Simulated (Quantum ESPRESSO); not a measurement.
The system is TaRu.

```xyz
2
Lattice="3.0530 0.0000 0.0000 0.0000 3.0530 0.0000 0.0000 0.0000 3.3890" Properties=species:S:1:pos:R:3 pbc="T T T"
Ta    1.5265    1.5265    1.6945
Ru    0.0000    0.0000    0.0000
```

```yaml
Program: Quantum ESPRESSO 7.5
Task: relaxation of cell and atoms
Functional: PBEsol
Dispersion: D3(BJ)
Potentials_or_basis: GBRV 1.5 PBEsol
Cutoff: 762 eV
Density_cutoff: 6095 eV
k_mesh: 9 × 9 × 8
Occupations: fermi-dirac, width 0.05 eV
Spin: no spin polarisation
```

At the start: pressure -10.6 GPa; volume 15.79 Å³/atom.

Q: How do energy, volume and symmetry change on relaxing?

A: Over 5 steps the energy falls by 21.1 meV/atom and the volume is 15.18 Å³/atom (-3.9 %); space group P4/mmm (No. 123, to 0.05 Å).

The path:
```csv
step,energy change (eV),largest force (eV/Å),pressure (GPa),volume (Å³)
1,0.0000,0.0000,-10.59,31.59
2,-0.0338,0.0000,-4.89,30.89
3,-0.0421,0.0000,0.25,30.33
4,-0.0421,0.0000,0.01,30.35
5,-0.0421,0.0000,-0.07,30.36
```

Final structure:
```yaml
crystal:
  lattice:
    - [3.01072, 0.00000, 0.00000]
    - [0.00000, 3.01072, 0.00000]
    - [0.00000, 0.00000, 3.34926]
  atoms:
    - { symbol: Ta, position: [0.50000, 0.50000, 0.50000] }
    - { symbol: Ru, position: [0.00000, 0.00000, 0.00000] }
```

Caveat: pairwise dispersion overbinds metals, which lowers pressure and volume.

The PBEsol+D3(BJ) cell relaxation behind this (2 atoms in its input) took 2.3 min (wall time) on 2 MPI ranks of Arm Neoverse V1. The host was shared with other jobs, which can slow a run.
